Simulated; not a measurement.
The system is Mn3GaC.

```
Ga Mn C
1.0
     3.89600    0.00000    0.00000
     0.00000    3.89600    0.00000
     0.00000    0.00000    3.89600
Ga Mn C
1 3 1
Direct
  0.00000 0.00000 0.00000
  0.50000 0.50000 0.00000
  0.50000 0.00000 0.50000
  0.00000 0.50000 0.50000
  0.50000 0.50000 0.50000
```

| Quantity | Value |
| --- | --- |
| Program | unnamed code |
| Task | relaxation of cell and atoms |
| Functional | PBEsol |
| Potentials or basis | built-in PAW |
| Cutoff | 420 eV (not typed: the program's choice for these potentials) |
| k mesh | 7 × 7 × 7 |
| Occupations | fermi-dirac, width 0.05 eV |
| Spin | collinear spin, ferromagnetic start |
| Starting moments | [0.0, 4.0, 4.0, 4.0, 0.0] μB |

At the start: volume 11.83 Å³/atom.

**Question.** Where does the relaxation end?

**Answer.** It ends after 8 steps and the volume is 10.63 Å³/atom (-10.1 %); space group Pm-3m (No. 221, to 0.05 Å); moment 3.90 μB per cell.

The path:
| step | energy change (eV) | largest force (eV/Å) | volume (Å³) |
| --- | --- | --- | --- |
| 1 | 0.0000 | 0.0000 | 59.14 |
| 2 | -0.3503 | 0.0000 | 55.19 |
| 3 | -0.3990 | 0.0000 | 52.53 |
| 4 | -0.4046 | 0.0000 | 53.23 |
| 5 | -0.4046 | 0.0000 | 53.19 |
| 6 | -0.4011 | 0.0000 | 53.19 |
| 7 | -0.4011 | 0.0000 | 53.17 |
| 8 | -0.4011 | 0.0000 | 53.17 |

Final structure:
```
CELL_PARAMETERS angstrom
3.76037 0.00000 0.00000
0.00000 3.76037 0.00000
0.00000 0.00000 3.76037
ATOMIC_POSITIONS crystal
Ga 0.00000 0.00000 0.00000
Mn 0.50000 0.50000 0.00000
Mn 0.50000 0.00000 0.50000
Mn 0.00000 0.50000 0.50000
C 0.50000 0.50000 0.50000
```

Caveat: the plane-wave basis is chosen anew once the cell has moved, so the energies of steps on either side of that aren't comparable; the PAW data sets come from PBE, with cores solved anew for the run's functional, which leaves a small shift of forces and pressure.

Run time: the PBEsol cell relaxation behind this (5 atoms in its input) needed 45 s (wall time) on 2 threads of Arm Neoverse V1, with a peak memory of 0.42 GiB. The command was `dft run input.yaml --threads 2 --pin off --max-ram 5632MiB --backend cpu --events-out ev --progress --plain --runs-dir out`. The host was shared, so the time is rough. The program was a development build.
